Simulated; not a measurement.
## TiPd: convergence with xc grid

TiPd:

```
CELL_PARAMETERS angstrom
3.18000 0.00000 0.00000
0.00000 3.18000 0.00000
0.00000 0.00000 3.18000
ATOMIC_POSITIONS crystal
Pd 0.02421 0.00321 0.01672
Ti 0.45592 0.47993 0.49204
```

The cell isn't the ideal one: atoms moved at random, drawn with an rms of 0.15 Å.

| Item | Value |
| --- | --- |
| Program | unnamed code |
| Task | convergence study |
| Functional | PBEsol |
| Potentials or basis | all-electron LAPW, scalar-relativistic |
| Cutoff | 297 eV (chosen from the basis error) |
| Basis error allowed | 0.001 eV/atom |
| k mesh | 5 × 5 × 5 |
| Occupations | fermi-dirac, width 0.05 eV |
| Spin | no spin polarisation |

These are the settings of the first run; the series varies xc grid, with any setting tied to it.

Hardware: 1 thread of Intel(R) Xeon(R) Processor @ 2.50GHz (Skylake/Cascade Lake) (shared host).

```csv
xc grid,"energy less the tightest run, at zero smearing (meV/atom)",SCF cycles,CPU time (s),peak memory (GiB)
1,0.00,12,61,0.36
2,0.00,12,60,0.36
3,0.00,12,59,0.36
4,0.00,12,64,0.36
```

Against the tightest run, the energy stays within 1 meV/atom from 1 on. The tightest run that finished is the yardstick and may itself not be fully converged.

Caveat, for the tightest run too: the k mesh is coarse (spacing up to 0.40 Å⁻¹), so the values aren't converged; the k mesh is thin for a metal, which can move the energy by tens of meV per atom.
